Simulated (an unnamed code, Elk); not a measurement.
**Volume dependence in Bi$_{2}$Te$_{3}$ by APW+lo**

```xyz
5
Lattice="2.1930 1.2661 10.1657 -2.1930 1.2661 10.1657 0.0000 -2.5323 10.1657" Properties=species:S:1:pos:R:3 pbc="T T T"
Bi    0.0000    0.0000   12.1988
Bi    0.0000    0.0000   18.2982
Te    0.0000    0.0000    0.0000
Te    0.0000    0.0000    6.3891
Te    0.0000    0.0000   24.1079
```

Atom numbers follow the list: Bi1, Bi2, Te3, Te4, Te5.

The cell is COD entry 9011962, as deposited and not checked against the literature; nothing was relaxed.

No spin–orbit coupling, which matters for the heavy atoms here.

The calculation used Elk 11.2.3 with local patches, DFT, PBE, all-electron APW+lo, Dirac cores, scalar-relativistic bands.

Numerical set-up: a Γ-centred 7×7×7 k mesh, Fermi–Dirac smearing of 0.0272 eV, R·Kmax = 8 on the mean sphere radius, lmax = 10, no spin polarisation; the unnamed code's LAPW agrees with Elk's plain run of this crystal within 0.15 eV in the gap (where the two part, Elk's levels and gaps are left out).

Sphere radii are held at Bi 2.78, Te 2.58 bohr in all runs.

| run | sphere charge Bi1 (e) | Vzz Bi1 (10²¹ V/m²) | sphere charge Te3 (e) | Vzz Te3 (10²¹ V/m²) | sphere charge Te4 (e) | Vzz Te4 (10²¹ V/m²) |
| --- | --- | --- | --- | --- | --- | --- |
| V/V(cell) = 0.94 | 81.093 | 3.06 | 49.943 | 9.37 | 49.887 | 0.75 |
| V/V(cell) = 0.96 | 81.068 | 3.00 | 49.928 | 9.39 | 49.873 | 0.81 |
| V/V(cell) = 0.98 | 81.044 | 2.95 | 49.915 | 9.40 | 49.860 | 0.87 |
| V/V(cell) = 0.99 | 81.033 | 2.93 | 49.908 | 9.41 | 49.853 | 0.90 |
| V/V(cell) = 1 | 81.022 | 2.91 | 49.902 | 9.41 | 49.847 | 0.93 |
| V/V(cell) = 1.01 | 81.011 | 2.88 | 49.896 | 9.41 | 49.841 | 0.96 |
| V/V(cell) = 1.02 | 81.001 | 2.86 | 49.890 | 9.41 | 49.835 | 0.99 |
| V/V(cell) = 1.04 | 80.982 | 2.81 | 49.878 | 9.41 | 49.824 | 1.05 |
| V/V(cell) = 1.06 | 80.964 | 2.77 | 49.867 | 9.40 | 49.814 | 1.11 |

Wall time of the runs with 5 atoms in the input: unnamed code, 98 s. They ran on 2 threads of various AMD EPYC and Arm Neoverse processors. The hosts were shared, and the unnamed code was a development build.
